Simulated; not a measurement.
**CdTe: a trigonal deformation path**

The task here is to estimate one member of a computed series from the others.

The COD entry's cell or inner coordinates are ideal or old and differ from later refinements, so a difference from it is no clean test against experiment.

Computed with an electronic-structure code (DFT PBE, scalar-relativistic, plane waves, PAW, unless a step's input says otherwise).

## The starting structure

It takes space group F-43m (No. 216, cubic). The conventional cell has a = 6.410 Å, b = 6.410 Å, c = 6.410 Å, α = 90.00°, β = 90.00°, γ = 90.00°. Cd (site symmetry -43m) is surrounded by 4 Te at 2.78 Å. Te (site symmetry -43m) is surrounded by 4 Cd at 2.78 Å.

Structure file:

```cif
data_structure
_symmetry_space_group_name_H-M 'F-43m'
_symmetry_Int_Tables_number 216
_cell_length_a 6.4100
_cell_length_b 6.4100
_cell_length_c 6.4100
_cell_angle_alpha 90.000
_cell_angle_beta 90.000
_cell_angle_gamma 90.000
_cell_volume 263.37
loop_
_atom_site_label
_atom_site_type_symbol
_atom_site_symmetry_multiplicity
_atom_site_Wyckoff_symbol
_atom_site_fract_x
_atom_site_fract_y
_atom_site_fract_z
_atom_site_occupancy
Cd1 Cd 4 a 0.00000 0.00000 0.00000 1
Te1 Te 4 c 0.25000 0.25000 0.25000 1
```

The cell is taken as given, not relaxed at this level.

Set-up of the first run:

At fixed volume and fractional coordinates, lengths along (0.577, 0.577, 0.577) are scaled against those across it; ρ is that ratio over its starting value.

Contents of input.yaml:

```yaml
crystal:
  lattice:
    - [-1.346015655, 2.6920313099, 2.6920313099]
    - [2.6920313099, -1.346015655, 2.6920313099]
    - [2.6920313099, 2.6920313099, -1.346015655]
  atoms:
    - { symbol: Cd, position: [0.0, 0.0, 0.0] }
    - { symbol: Te, position: [0.75, 0.75, 0.75] }
basis:
  ecutwfc: 420
kpoints:
  mp_grid: { grid: [8, 8, 8] }
hamiltonian:
  xc: pbe
scf:
  occupations: { method: gaussian, width: 0.05 }
output:
  forces: true
  stress: true
  eigenvalues: true
```

Run with:

```bash
$ dft run input.yaml --threads 1 --pin off --max-ram 2560MiB --backend cpu --events-out ev --progress --plain --runs-dir out
```

Among the steps run: At ρ = 0.500; At ρ = 2.000; Point ρ = 0.710; Point ρ = 1.410; At ρ = 0.600; At ρ = 0.850; ρ = 1.200; Point ρ = 1.700; Point ρ = 0.930; At ρ = 1.080.

One of the session's tables, all rows but one given; the rest of the session is left out.

It belongs to the step «The scan collected». 

| ρ | ΔE (meV/atom) | pressure (GPa) | gap on the mesh (eV) |
| --- | --- | --- | --- |
| 0.500 | 7008.7 | 74.9 | 0.29 |
| 0.600 | 2993.1 | 37.4 | 0.36 |
| 0.710 | ? | ? | ? |
| 0.850 | 198.1 | 6.8 | 0.95 |
| 0.930 | 35.6 | 4.7 | 0.81 |
| 1.000 | 0.0 | 4.2 | 0.87 |
| 1.080 | 34.0 | 4.7 | 0.76 |
| 1.200 | 171.4 | 6.7 | 0.46 |
| 1.410 | 519.5 | 11.4 | 0.00 |
| 1.700 | 991.0 | 16.1 | 0.00 |
| 2.000 | 1336.9 | 19.5 | 0.00 |

Estimate the missing values for ρ = 0.710.

Worked estimate for «ΔE (meV/atom)». A straight line through the neighbours (0.600, 2993.1) and (0.850, 198.1) gives 2993.1 + (198.1 − 2993.1) × (0.710 − 0.600) / (0.850 − 0.600) = 1763.3; a parabola fitted to 4 rows on both sides gives 851.5.

As computed: ΔE (meV/atom): 1091.1; pressure (GPa): 17.3; gap on the mesh (eV): 0.76. In «ΔE (meV/atom)» the line misses by +672.2 and the parabola by -239.6.

Where the gap reads zero, the mesh chosen for the insulator is on the coarse side.

Cost: 10 of the runs behind this (PBE single point; inputs of 2 atoms) took 3.5 to 3.9 s of wall time each (median 3.7 s), on one thread of Intel Xeon 6975P-C (Granite Rapids). The hosts were shared, and the program was a development build.
